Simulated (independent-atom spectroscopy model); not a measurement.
Peak areas are calculated for a homogeneous solid (computed cross sections, dipole angular factors, TPP-2M paths, tabulated binding energies of the elements, no chemical shifts). The TPP-2M gap parameter is set to 0, which shortens the paths if the solid is an insulator. At this photon energy non-dipole terms are ignored and TPP-2M is extrapolated. Listed are full shells bound by more than 14 eV, with kinetic energy above 150 eV and area above 1 % of the strongest (a doublet is listed only if both partners pass the cuts on binding and kinetic energy, and then whole if its stronger partner passes 1 %); Auger lines and the 2s levels of N, O and F are left out, and shallow levels are bands in real solids. Conditions: photon energy 5414.7 eV, 90° between source and analyser; density 10.425 g/cm³.

Task: Which composition gives this spectrum?

| binding energy (eV) | relative intensity |
| --- | --- |
| 21.1 | 2.0 |
| 43.2 | 3.8 |
| 46.3 | 2.1 |
| 75.0 | 3.5 |
| 120.5 | 7.4 |
| 224.6 | 8.7 |
| 243.3 | 4.8 |
| 280.0 | 5.8 |
| 284.2 | 4.2 |
| 319.2 | 5.0 |
| 461.5 | 23.6 |
| 483.3 | 12.9 |
| 586.1 | 17.8 |
| 980.4 | 20.9 |
| 1003.3 | 15.3 |
| 1297.0 | 34.5 |
| 1403.0 | 18.4 |
| 1575.0 | 16.4 |
| 2838.0 | 100.0 |
| 2967.0 | 52.9 |
| 3224.0 | 48.0 |

In this model the signal per atom, relative to the largest, is 0.690 for the peak at 1297.0, 1.00 for the peak at 2838.0.

A. Nd₃Ru
B. NdRu₂
C. Nd₂Ru
D. Nd₅Ru₂

Result: B. Assignments: 21.1 Nd 5p, 43.2 Ru 4p3/2, 46.3 Ru 4p1/2, 75.0 Ru 4s, 120.5 Nd 4d, 224.6 Nd 4p3/2, 243.3 Nd 4p1/2, 280.0 Ru 3d5/2, 284.2 Ru 3d3/2, 319.2 Nd 4s, 461.5 Ru 3p3/2, 483.3 Ru 3p1/2, 586.1 Ru 3s, 980.4 Nd 3d5/2, 1003.3 Nd 3d3/2, 1297.0 Nd 3p3/2, 1403.0 Nd 3p1/2, 1575.0 Nd 3s, 2838.0 Ru 2p3/2, 2967.0 Ru 2p1/2, 3224.0 Ru 2s. Intensity over signal per atom gives Nd 34.5/0.690 ≈ 50, Ru 100.0/1.00 ≈ 100, in the ratio 1 : 2.
